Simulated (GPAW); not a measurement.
HfS2:

```xyz
3
Lattice="3.6397 0.0000 0.0000 -1.8198 3.1520 0.0000 0.0000 0.0000 6.0556" Properties=species:S:1:pos:R:3 pbc="T T T"
Hf    0.0000    0.0000    0.0000
S     0.0000    2.1014    1.4294
S     1.8198    1.0507    4.6262
```

The cell is a database's computed one.

Base run:

```yaml
Program: GPAW 26.7.0
Functional: PBEsol
Potentials_or_basis: PAW data sets generated in the run's folder for this functional
Cutoff: 600 eV
Basis: pw
k_mesh: 8 × 8 × 5
Occupations: fermi-dirac, width 0.05 eV
Spin: no spin polarisation
Hubbard_terms: Hf d U = 3 eV
```

Its results: band gap on the k mesh 1.62 eV, indirect (least direct gap 2.40 eV); pressure 2.5 GPa; largest force 0.395 eV/Å.

Question: After a change of settings the same cell gave: band gap on the k mesh 2.46 eV, indirect (least direct gap 3.36 eV); pressure 9.1 GPa; largest force 1.100 eV/Å. Which change was it?
A. hubbard terms from Hf d U = 3 eV to Hf d U = 1 eV
B. hubbard terms from Hf d U = 3 eV to none
C. hubbard terms from Hf d U = 3 eV to Hf d U = 8 eV

Answer: C.

Caveats: spin-orbit coupling is left out, which moves the levels of the heavy elements; this functional lacks dispersion, which binds the layers, so the pressure and a relaxed spacing across them are unreliable; forces of over 1 eV/Å show positions far from the minimum, so gaps and moduli don't describe the material at rest (some runs).

Wall times with 3 atoms in the input: PBEsol band structure, 3.7 min; PBEsol+U band structure (6 runs), 3.6 to 4.3 min each. They ran on one thread of Intel Xeon at 2.5 GHz (Skylake/Cascade Lake). Each time covers all that its run computed. The hosts were shared, so the times are rough.
